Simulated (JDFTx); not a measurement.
# AlAs (F-43m) in JDFTx: single point with r2SCAN

Aim: the single point of AlAs with r2SCAN.

All numbers are computed with JDFTx 1.7.0 (patched build); they aren't measurements. Logs are shortened: lines on timing, memory, paths and dates and some standing lists are left out, and cuts for length are marked. The log counts tension as positive stress, the text compression.

## (1) The structure

It takes space group F-43m (No. 216, cubic). Conventional cell: a = 5.661 Å, b = 5.661 Å, c = 5.661 Å, α = 90.00°, β = 90.00°, γ = 90.00°. As (site symmetry -43m) is surrounded by 4 Al at 2.45 Å. Around Al (site symmetry -43m) lie 4 As at 2.45 Å.

## (2) Single point, r2SCAN

File AlAs.in:

```
lattice Face-Centered Cubic 10.6973616463
coords-type Lattice
ion As     0.7500000000     0.7500000000     0.7500000000 1
ion Al     0.0000000000     0.0000000000     0.0000000000 1

ion-species pseudo/As.upf
ion-species pseudo/Al.upf
elec-cutoff 40 320
elec-ex-corr mgga-x-r2scan mgga-c-r2scan
kpoint-folding 8 8 8
elec-smearing Fermi 0.0018374661
elec-n-bands 14
electronic-SCF nIterations 100 energyDiffThreshold 1e-09
electronic-minimize nIterations 30 energyDiffThreshold 1e-7
converge-empty-states yes
forces-output-coords Cartesian

dump-name run.$VAR
dump End Ecomponents EigStats BandEigs Kpoints Forces Stress ElecDensity KEdensity
```

Potentials or basis: SG15-PBE-1.2.

The run is started by

```
$ jdftx -c 1 -i AlAs.in -o AlAs.out
```

The program printed:

```text
*************** JDFTx 1.7.0 (patched build) ***************

Input parsed successfully to the following command list (including defaults):
[... the input with its defaults ...]

---------- Setting up symmetries ----------

Found 48 point-group symmetries of the bravais lattice
Found 24 space-group symmetries with basis
Applied RMS atom displacement 0 bohrs to make symmetries exact.

---------- Initializing the Grid ----------
R =
[            0      5.34868      5.34868  ]
[      5.34868            0      5.34868  ]
[      5.34868      5.34868            0  ]
unit cell volume = 306.034
G =
[  -0.587358   0.587358   0.587358  ]
[   0.587358  -0.587358   0.587358  ]
[   0.587358   0.587358  -0.587358  ]
Minimum fftbox size, Smin = [  64  64  64  ]
Chosen fftbox size, S = [  64  64  64  ]

---------- Initializing tighter grid for wavefunction operations ----------
R =
[            0      5.34868      5.34868  ]
[      5.34868            0      5.34868  ]
[      5.34868      5.34868            0  ]
unit cell volume = 306.034
G =
[  -0.587358   0.587358   0.587358  ]
[   0.587358  -0.587358   0.587358  ]
[   0.587358   0.587358  -0.587358  ]
Minimum fftbox size, Smin = [  44  44  44  ]
Chosen fftbox size, S = [  48  48  48  ]

---------- Exchange Correlation functional ----------
Initialized LibXC exchange functional 'Re-regularized SCAN exchange by Furness et al'
Initialized LibXC correlation functional 'Re-regularized SCAN correlation by Furness et al'

---------- Setting up pseudopotentials ----------
Width of ionic core gaussian charges (only for fluid interactions / plotting) set to 0

Reading pseudopotential file 'pseudo/As.upf':
  'As' pseudopotential, 'PBE' functional
  Generated using ONCVPSP code by D. R. Hamann
  5 valence electrons, 0 orbitals, 6 projectors, 602 radial grid points, with lMax = 2
  Core radius for overlap checks: 2.53 bohrs.

Reading pseudopotential file 'pseudo/Al.upf':
  'Al' pseudopotential, 'PBE' functional
  Generated using ONCVPSP code by D. R. Hamann
  11 valence electrons, 0 orbitals, 4 projectors, 602 radial grid points, with lMax = 1
  Core radius for overlap checks: 2.11 bohrs.

Initialized 2 species with 2 total atoms.

Folded 1 k-points by 8x8x8 to 512 k-points.

---------- Setting up k-points, bands, fillings ----------
Adding inversion symmetry to k-mesh for non-inversion-symmetric unit cell.
Reduced to 29 k-points under symmetry.
Computing the number of bands and number of electrons
Calculating initial fillings.
nElectrons:  16.000000   nBands: 14   nStates: 29

----- Setting up reduced wavefunction bases (one per k-point) -----
average nbasis = 3697.916 , ideal nbasis = 3697.890

---------- Setting up ewald sum ----------
Optimum gaussian width for ewald sums = 2.429278 bohr.
Real space sum over 1331 unit cells with max indices [  5  5  5  ]
Reciprocal space sum over 2197 terms with max indices [  6  6  6  ]

---------- Allocating electronic variables ----------
Initializing wave functions:  (No orbitals for LCAO)  bandwidth-limited random numbers

Setting the auxilliary hamiltonian equal to the subspace hamiltonian.

-------- Electronic minimization -----------
Will mix electronic and kinetic density at each iteration.
	FillingsUpdate:  mu: +0.696768241  nElectrons: 16.000000
	FillingsUpdate:  mu: -0.369111286  nElectrons: 16.000000
SCF: Cycle:  0   F: -63.066848196629550   dF: -3.258e+01   |Residual|: 6.565e+00   |deigs|: 2.727e+00
	FillingsUpdate:  mu: -0.255686324  nElectrons: 16.000000
SCF: Cycle:  1   F: -70.532164649685257   dF: -7.465e+00   |Residual|: 1.240e+01   |deigs|: 2.481e-01
	FillingsUpdate:  mu: -0.826262101  nElectrons: 16.000000
SCF: Cycle:  2   F: -62.818951133793092   dF: +7.713e+00   |Residual|: 2.403e+01   |deigs|: 7.000e-01
	FillingsUpdate:  mu: +0.184072499  nElectrons: 16.000000
SCF: Cycle:  3   F: -75.284423605565124   dF: -1.247e+01   |Residual|: 5.195e+00   |deigs|: 2.205e+00
	FillingsUpdate:  mu: +0.185273198  nElectrons: 16.000000
SCF: Cycle:  4   F: -75.514650534858106   dF: -2.302e-01   |Residual|: 3.670e+00   |deigs|: 9.095e-02
	FillingsUpdate:  mu: +0.249279581  nElectrons: 16.000000
SCF: Cycle:  5   F: -75.607150928706744   dF: -9.250e-02   |Residual|: 1.740e+00   |deigs|: 8.418e-02
	FillingsUpdate:  mu: +0.253676011  nElectrons: 16.000000
SCF: Cycle:  6   F: -75.628893922468393   dF: -2.174e-02   |Residual|: 6.837e-01   |deigs|: 9.671e-02
	FillingsUpdate:  mu: +0.242037390  nElectrons: 16.000000
SCF: Cycle:  7   F: -75.601362671780578   dF: +2.753e-02   |Residual|: 4.567e-01   |deigs|: 6.935e-02
	FillingsUpdate:  mu: +0.248303980  nElectrons: 16.000000
SCF: Cycle:  8   F: -75.629849474982493   dF: -2.849e-02   |Residual|: 1.129e-01   |deigs|: 8.825e-02
	FillingsUpdate:  mu: +0.248428407  nElectrons: 16.000000
SCF: Cycle:  9   F: -75.629395304148403   dF: +4.542e-04   |Residual|: 2.093e-01   |deigs|: 2.881e-02
	FillingsUpdate:  mu: +0.246844540  nElectrons: 16.000000
SCF: Cycle: 10   F: -75.630403911577318   dF: -1.009e-03   |Residual|: 1.139e-01   |deigs|: 1.058e-02
	FillingsUpdate:  mu: +0.246608198  nElectrons: 16.000000
SCF: Cycle: 11   F: -75.630626267646306   dF: -2.224e-04   |Residual|: 2.073e-02   |deigs|: 6.922e-03
	FillingsUpdate:  mu: +0.246442059  nElectrons: 16.000000
SCF: Cycle: 12   F: -75.630638840599403   dF: -1.257e-05   |Residual|: 2.065e-03   |deigs|: 1.000e-03
	FillingsUpdate:  mu: +0.246466920  nElectrons: 16.000000
SCF: Cycle: 13   F: -75.630639196514153   dF: -3.559e-07   |Residual|: 1.112e-03   |deigs|: 4.287e-05
	FillingsUpdate:  mu: +0.246453182  nElectrons: 16.000000
SCF: Cycle: 14   F: -75.630639306820640   dF: -1.103e-07   |Residual|: 5.289e-04   |deigs|: 2.824e-05
	FillingsUpdate:  mu: +0.246460554  nElectrons: 16.000000
SCF: Cycle: 15   F: -75.630639316822354   dF: -1.000e-08   |Residual|: 1.501e-04   |deigs|: 2.836e-05
	FillingsUpdate:  mu: +0.246461649  nElectrons: 16.000000
SCF: Cycle: 16   F: -75.630639319833151   dF: -3.011e-09   |Residual|: 5.239e-05   |deigs|: 1.022e-05
	FillingsUpdate:  mu: +0.246463237  nElectrons: 16.000000
SCF: Cycle: 17   F: -75.630639320422475   dF: -5.893e-10   |Residual|: 1.539e-05   |deigs|: 3.904e-06
	FillingsUpdate:  mu: +0.246463512  nElectrons: 16.000000
SCF: Cycle: 18   F: -75.630639320523656   dF: -1.012e-10   |Residual|: 7.335e-06   |deigs|: 3.171e-06
SCF: Converged (|Delta E|<1.000000e-09 for 2 iters).

Setting wave functions to eigenvectors of Hamiltonian
Converging empty states (this may take a while): |deigs|: 1.754e-04

# Stress tensor in Cartesian coordinates [Eh/a0^3]:
[ -6.82365e-05            0            0  ]
[            0 -6.82365e-05            0  ]
[            0            0 -6.82365e-05  ]

# Ionic positions in lattice coordinates:
ion As   0.750000000000000   0.750000000000000   0.750000000000000 1
ion Al   0.000000000000000   0.000000000000000   0.000000000000000 1

# Forces in Cartesian coordinates:
force As  -0.000000000000000  -0.000000000000000  -0.000000000000000 1
force Al   0.000000000000000  -0.000000000000000   0.000000000000000 1

# Energy components:
   Eewald =      -35.4107323176144249
       EH =       23.3085960883934327
     Eloc =      -72.1178366617453861
      Enl =      -13.6029784547834076
      Exc =       -9.4751027689196796
       KE =       31.6674147941851096
-------------------------------------
     Etot =      -75.6306393204843630
       TS =        0.0000000000392934
-------------------------------------
        F =      -75.6306393205236560

IonicMinimize: Iter:   0  F: -75.630639320523656  |grad|_K:  8.074e-36
IonicMinimize: Converged (|grad|_K<1.000000e-04).

Dumping 'run.eigStats' ...
	eMin: -3.705180 at state 1 ( [ +0.000000 +0.000000 +0.125000 ] spin 0 )
	HOMO: +0.215017 at state 0 ( [ +0.000000 +0.000000 +0.000000 ] spin 0 )
	mu  : +0.246464
	LUMO: +0.277373 at state 20 ( [ +0.000000 +0.500000 +0.500000 ] spin 0 )
	eMax: +0.710133 at state 28 ( [ +0.250000 +0.500000 -0.250000 ] spin 0 )
	HOMO-LUMO gap: +0.062356
	Optical gap  : +0.092270 at state 0 ( [ +0.000000 +0.000000 +0.000000 ] spin 0 )
Done!
[note: mu as printed may lie anywhere between the filled and the empty levels]
```

It took 6.1 min on 1 thread of Arm Neoverse V2, shared host; peak memory 0.21 GiB.

What came out:

```yaml
Free_energy: -2058.0145 eV
Pressure: 2.0 GPa
Band_gap_on_the_k_mesh: 1.70 eV, indirect (least direct gap 2.51 eV)
```

Caveat: the potentials were made for another functional, which shifts forces and pressure. A k mesh can miss the band edges.
